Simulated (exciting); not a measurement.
# NbRu (P4/mmm) in exciting: real-space fields with WC+TS

Aim: the real-space fields of NbRu with WC+TS.

Program: exciting sodium. These are calculated values, not measurements. Logs are shortened: lines on timing, memory, paths and dates and some standing lists are left out, and cuts for length are marked.

**1. The structure**

Symmetry: P4/mmm, No. 123, tetragonal system. The conventional cell has a = 3.000 Å, b = 3.000 Å, c = 3.380 Å, α = 90.00°, β = 90.00°, γ = 90.00°. Around Ru (site symmetry 4/mmm) lie 8 Nb at 2.71 Å and 4 Ru at 3.00 Å. Around Nb (site symmetry 4/mmm) lie 8 Ru at 2.71 Å and 4 Nb at 3.00 Å.

**2. Real-space fields, WC+TS**

Contents of run_exciting.py:

```python
import subprocess
import xml.etree.ElementTree as ET
from ase.io import read
from ase.units import Bohr

atoms = read("NbRu.cif")
rmt = {'Ru': 2.3, 'Nb': 2.3}  # bohr
tasks = """
<groundstate do="fromscratch" ngridk="9 9 8" rgkmax="8" gmaxvr="14" lmaxapw="10" lmaxmat="10" lmaxvr="8" stype="Fermi Dirac" swidth="0.00099958" nempty="25" ValenceRelativity="iora*" epsengy="1e-05" epspot="1e-05" maxscl="60" outputlevel="normal">
  <libxc exchange="XC_GGA_X_WC" correlation="XC_GGA_C_PBE"/>
</groundstate>
<properties>
  <chargedensityplot>
    <plot3d>
      <box grid="15 15 17">
        <origin coord="0 0 0"/>
        <point coord="1 0 0"/>
        <point coord="0 1 0"/>
        <point coord="0 0 1"/>
      </box>
    </plot3d>
  </chargedensityplot>
  <elfplot>
    <plot3d>
      <box grid="15 15 17">
        <origin coord="0 0 0"/>
        <point coord="1 0 0"/>
        <point coord="0 1 0"/>
        <point coord="0 0 1"/>
      </box>
    </plot3d>
  </elfplot>
  <exccplot>
    <plot3d>
      <box grid="15 15 17">
        <origin coord="0 0 0"/>
        <point coord="1 0 0"/>
        <point coord="0 1 0"/>
        <point coord="0 0 1"/>
      </box>
    </plot3d>
  </exccplot>
  <TSvdW/>
</properties>
"""

root = ET.Element("input")
ET.SubElement(root, "title").text = "NbRu"
structure = ET.SubElement(root, "structure", speciespath="./", tshift="false")
crystal = ET.SubElement(structure, "crystal", scale="1.0")
for vector in atoms.cell / Bohr:
    ET.SubElement(crystal, "basevect").text = " ".join(f"{x:.12f}" for x in vector)
symbols = atoms.get_chemical_symbols()
for element in dict.fromkeys(symbols):
    species = ET.SubElement(structure, "species", speciesfile=element + ".xml", rmt=str(rmt[element]))
    for symbol, position in zip(symbols, atoms.get_scaled_positions(wrap=False)):
        if symbol == element:
            ET.SubElement(species, "atom", coord=" ".join(f"{x:.12f}" for x in position))
root.extend(ET.fromstring("<tasks>" + tasks + "</tasks>"))
ET.indent(root)
ET.ElementTree(root).write("input.xml")
subprocess.run(["exciting_smp"], check=True)
```

Contents of NbRu.cif:

```cif
data_NbRu
_cell_length_a 3.00000000
_cell_length_b 3.00000000
_cell_length_c 3.38000000
_cell_angle_alpha 90.00000000
_cell_angle_beta 90.00000000
_cell_angle_gamma 90.00000000
_space_group_name_H-M_alt 'P1'
_space_group_name_Hall 'P 1'
_space_group_IT_number 1
loop_
_space_group_symop_operation_xyz
'x,y,z'
loop_
_atom_site_label
_atom_site_type_symbol
_atom_site_symmetry_multiplicity
_atom_site_Wyckoff_symbol
_atom_site_fract_x
_atom_site_fract_y
_atom_site_fract_z
_atom_site_occupancy
Ru1 Ru 1 a 0.5000000000 0.5000000000 0.5000000000 1
Nb1 Nb 1 a 0.0000000000 0.0000000000 0.0000000000 1
```

Potentials or basis: all-electron LAPW+lo, shipped species files, valence relativity iora*.

Started as:

```
> OMP_NUM_THREADS=1 python run_exciting.py
```

Output:

```text
================================================================================
EXCITING SODIUM started
[... 10 lines left out ...]

 Lattice vectors (cartesian) :
      5.6691783775      0.0000000000      0.0000000000
      0.0000000000      5.6691783775      0.0000000000
      0.0000000000      0.0000000000      6.3872743053

 Reciprocal lattice vectors (cartesian) :
      1.1083061581      0.0000000000      0.0000000000
      0.0000000000      1.1083061581      0.0000000000
      0.0000000000      0.0000000000      0.9837036906

 Unit cell volume                           :     205.2843357205
 Brillouin zone volume                      :       1.2083250900

 Species :    1 (Ru)
     parameters loaded from                 :    Ru.xml
     name                                   :    ruthenium
     nuclear charge                         :     -44.00000000
     electronic charge                      :      44.00000000
     atomic mass                            :  184239.33920000
     muffin-tin radius                      :       2.30000000
     # of radial points in muffin-tin       :     400

     atomic positions (lattice) :
       1 :   0.50000000  0.50000000  0.50000000

 Species :    2 (Nb)
     parameters loaded from                 :    Nb.xml
     name                                   :    niobium
     nuclear charge                         :     -41.00000000
     electronic charge                      :      41.00000000
     atomic mass                            :  169357.97030000
     muffin-tin radius                      :       2.30000000
     # of radial points in muffin-tin       :     400

     atomic positions (lattice) :
       1 :   0.00000000  0.00000000  0.00000000

 Total number of atoms per unit cell        :       2

 Spin treatment                             :    spin-unpolarised

 Number of Bravais lattice symmetries       :      16
 Number of crystal symmetries               :      16

 k-point grid                               :       9    9    8
 Total number of k-points                   :      75
 k-point set is reduced with crystal symmetries

 R^MT_min * |G+k|_max (rgkmax)              :       8.00000000
 Species with R^MT_min                      :       1 (Ru)
 Maximum |G+k| for APW functions            :       3.47826087
 Maximum |G| for potential and density      :      14.00000000

 G-vector grid sizes                        :      27    27    30
 Total number of G-vectors                  :    9509

 Maximum angular momentum used for
     APW functions                          :      10
     computing H and O matrix elements      :      10
     potential and density                  :       8
     inner part of muffin-tin               :       2

 Total nuclear charge                       :     -85.00000000
 Total electronic charge                    :      85.00000000
 Total core charge                          :      56.00000000
 Total valence charge                       :      29.00000000

 Number of empty states                     :      25
 Total number of valence states             :      40

 Maximum Hamiltonian size                   :     186
 Maximum number of plane-waves              :     160
 Total number of local-orbitals             :      26

 Exchange-correlation type                  :     100
     libxc; exchange: Wu & Cohen; correlation: Perdew, Burke & Ernzerhof (see libxc for references)

 Smearing scheme                            :    Fermi-Dirac
 Smearing width                             :       0.00099958

 Using multisecant Broyden potential mixing
[... 6 lines left out ...]
* Groundstate module started                                                   *
********************************************************************************
 Output level for this task is set to normal

++++++++++++++++++++++++++++++++++++++++++++++++++++++++++++++++++++++++++++++++
[... 5 lines left out ...]
+ SCF iteration number :    1                                                  +
++++++++++++++++++++++++++++++++++++++++++++++++++++++++++++++++++++++++++++++++
 Total energy                               :     -8335.16658545
 _______________________________________________________________
 Fermi energy                               :         0.53924325
 Kinetic energy                             :      8678.35501560
 Coulomb energy                             :    -16762.13889368
 Exchange energy                            :      -246.90030097
 Correlation energy                         :        -4.48240641

 DOS at Fermi energy (states/Ha/cell)       :        84.64485217

 Electron charges :
     core                                   :        56.00000000
     core leakage                           :         0.00001012
     valence                                :        29.00000000
     interstitial                           :         4.77983245
     charge in muffin-tin spheres :
                  atom     1    Ru          :        42.09366428
                  atom     2    Nb          :        38.12650326
     total charge in muffin-tins            :        80.22016755
     total charge                           :        85.00000000

++++++++++++++++++++++++++++++++++++++++++++++++++++++++++++++++++++++++++++++++
+ SCF iteration number :    2                                                  +
++++++++++++++++++++++++++++++++++++++++++++++++++++++++++++++++++++++++++++++++
 Total energy                               :     -8343.09592983
 _______________________________________________________________
 Fermi energy                               :         0.52350020
 Kinetic energy                             :      8673.69560865
 Coulomb energy                             :    -16765.22771656
 Exchange energy                            :      -247.08233149
 Correlation energy                         :        -4.48149043

 DOS at Fermi energy (states/Ha/cell)       :       110.39238018

 Electron charges :
     core                                   :        56.00000000
     core leakage                           :         0.00000973
     valence                                :        29.00000000
     interstitial                           :         4.65146857
     charge in muffin-tin spheres :
                  atom     1    Ru          :        42.04790414
                  atom     2    Nb          :        38.30062728
     total charge in muffin-tins            :        80.34853143
     total charge                           :        85.00000000
[... 309 lines left out ...]
 RMS change in effective potential (target) :  0.910294E-08  ( 0.100000E-04)
 Absolute change in total energy   (target) :  0.496875E-05  ( 0.100000E-04)
 Charge distance                   (target) :  0.206318E-07  ( 0.100000E-04)

++++++++++++++++++++++++++++++++++++++++++++++++++++++++++++++++++++++++++++++++
+ SCF iteration number :   14                                                  +
++++++++++++++++++++++++++++++++++++++++++++++++++++++++++++++++++++++++++++++++
 Total energy                               :     -8351.12975306
 _______________________________________________________________
 Fermi energy                               :         0.49631291
 Kinetic energy                             :      8667.79985630
 Coulomb energy                             :    -16767.17600138
 Exchange energy                            :      -247.27383848
 Correlation energy                         :        -4.47976949

 DOS at Fermi energy (states/Ha/cell)       :       114.62713669

 Electron charges :
     core                                   :        56.00000000
     core leakage                           :         0.00000957
     valence                                :        29.00000000
     interstitial                           :         4.46120147
     charge in muffin-tin spheres :
                  atom     1    Ru          :        42.12417496
                  atom     2    Nb          :        38.41462358
     total charge in muffin-tins            :        80.53879853
     total charge                           :        85.00000000

 RMS change in effective potential (target) :  0.337317E-08  ( 0.100000E-04)
 Absolute change in total energy   (target) :  0.769298E-06  ( 0.100000E-04)
 Charge distance                   (target) :  0.818386E-09  ( 0.100000E-04)

++++++++++++++++++++++++++++++++++++++++++++++++++++++++++++++++++++++++++++++++
| Convergency criteria checked for the last 2 iterations                       +
| Convergence targets achieved. Performing final SCF iteration                 +
++++++++++++++++++++++++++++++++++++++++++++++++++++++++++++++++++++++++++++++++
 Total energy                               :     -8351.12975283
 _______________________________________________________________
 Fermi energy                               :         0.49631291
 Kinetic energy                             :      8667.79985645
 Coulomb energy                             :    -16767.17600131
 Exchange energy                            :      -247.27383848
 Correlation energy                         :        -4.47976949

 DOS at Fermi energy (states/Ha/cell)       :       114.62713239

 Electron charges :
     core                                   :        56.00000000
     core leakage                           :         0.00000957
     valence                                :        29.00000000
     interstitial                           :         4.46120147
     charge in muffin-tin spheres :
                  atom     1    Ru          :        42.12417495
                  atom     2    Nb          :        38.41462359
     total charge in muffin-tins            :        80.53879853
     total charge                           :        85.00000000

++++++++++++++++++++++++++++++++++++++++++++++++++++++++++++++++++++++++++++++++
[... 7 lines left out ...]

--------------------------------------------------------------------------------
- CAUTION! Warnings have been written in file WARNING.OUT !                    -
--------------------------------------------------------------------------------
================================================================================
| EXCITING SODIUM stopped                                                      =
================================================================================
```

Run time: 2.6 min. Hardware: 1 thread of Arm Neoverse V1, shared host; peak memory 0.12 GiB.

What came out:

```
Band gap on the k mesh                            : none (metal or under the smearing width)
All electrons inside the program's atomic spheres : Ru 42.12; Nb 38.41 (radii Ru 2.3, Nb 2.3 bohr)
Dispersion energy per atom                        : -1.235 eV
```

Caveat: the dispersion energy is computed afterwards and isn't part of the total energy.
